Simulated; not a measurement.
AgPt3: equation of state with r2SCAN

Crystal: AgPt3.

```
CELL_PARAMETERS angstrom
3.90000 0.00000 0.00000
0.00000 3.90000 0.00000
0.00000 0.00000 3.90000
ATOMIC_POSITIONS crystal
Pt 0.50000 0.50000 0.00000
Pt 0.50000 0.00000 0.50000
Pt 0.00000 0.50000 0.50000
Ag 0.00000 0.00000 0.00000
```

| Quantity | Value |
| --- | --- |
| Program | unnamed code |
| Task | equation of state |
| Functional | r2SCAN |
| Potentials or basis | built-in PAW |
| Cutoff | 500 eV |
| Density cutoff | 2000 eV |
| k mesh | 7 × 7 × 7 |
| Occupations | fermi-dirac, width 0.05 eV |
| Spin | no spin polarisation |

The equilibrium volume is 15.61 Å³/atom and the bulk modulus is 224 GPa. The pressure derivative of the bulk modulus is 5.4.

Energy against volume, from the lowest point:
```csv
volume (Å³/atom),energy (meV/atom)
13.940,158.25
14.237,102.09
14.533,59.79
14.830,29.77
15.126,10.61
15.423,1.06
15.720,0.00
```

All runs of the series together: 32 s on 2 threads of Arm Neoverse V1 (shared host).

Caveat: the PAW data sets were made with another functional, which shifts forces and pressure a little. Zero-point motion and thermal expansion aren't in these numbers.
